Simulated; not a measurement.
The system is EuCd2P2.

```
Eu Cd P
1.0
     4.33973    0.00000    0.00000
    -2.16986    3.75832    0.00000
     0.00000    0.00000    7.13262
Eu Cd P
1 2 2
Direct
  0.00000 0.00000 0.00000
  0.33333 0.66667 0.63841
  0.66667 0.33333 0.36159
  0.33333 0.66667 0.24703
  0.66667 0.33333 0.75297
```

The cell is a database's computed one.

Base run:

```yaml
Program: an electronic-structure code
Functional: PBE
Potentials_or_basis: built-in PAW
Cutoff: "420 eV (not typed: the program's choice for these potentials)"
k_mesh: 7 × 7 × 4
Occupations: fermi-dirac, width 0.05 eV
Spin: no spin polarisation
```

Its results: band gap on the k mesh none (metal or under the smearing width); pressure -1.3 GPa; largest force 0.391 eV/Å.

The run is repeated on the same cell with these changes: spin from no spin polarisation to collinear spin, ferromagnetic start. What comes out?

Band gap on the k mesh none (metal or under the smearing width); pressure 0.5 GPa; net moment 6.98 μB per cell; site moments Eu +6.77; Cd +0.00; P -0.02 μB; largest force 0.148 eV/Å.

Caveats: without U or exact exchange the f levels are misplaced, which can close gaps and shift moments and volumes; spin-orbit coupling is left out, which moves the levels of the heavy elements (some runs); a cell with one magnetic atom can't hold antiferromagnetic order, which such compounds often take (some runs).

Of two timed runs behind this (PBE single point; inputs of 5 atoms), the shorter took 13 s of wall time and the longer 15 s, on 2 threads of Arm Neoverse V2. Launch command: `dft run input.yaml --threads 2 --pin off --max-ram 5632MiB --backend cpu --events-out ev --progress --plain --runs-dir out`. The hosts were shared, so the times are rough. The program was a development build.
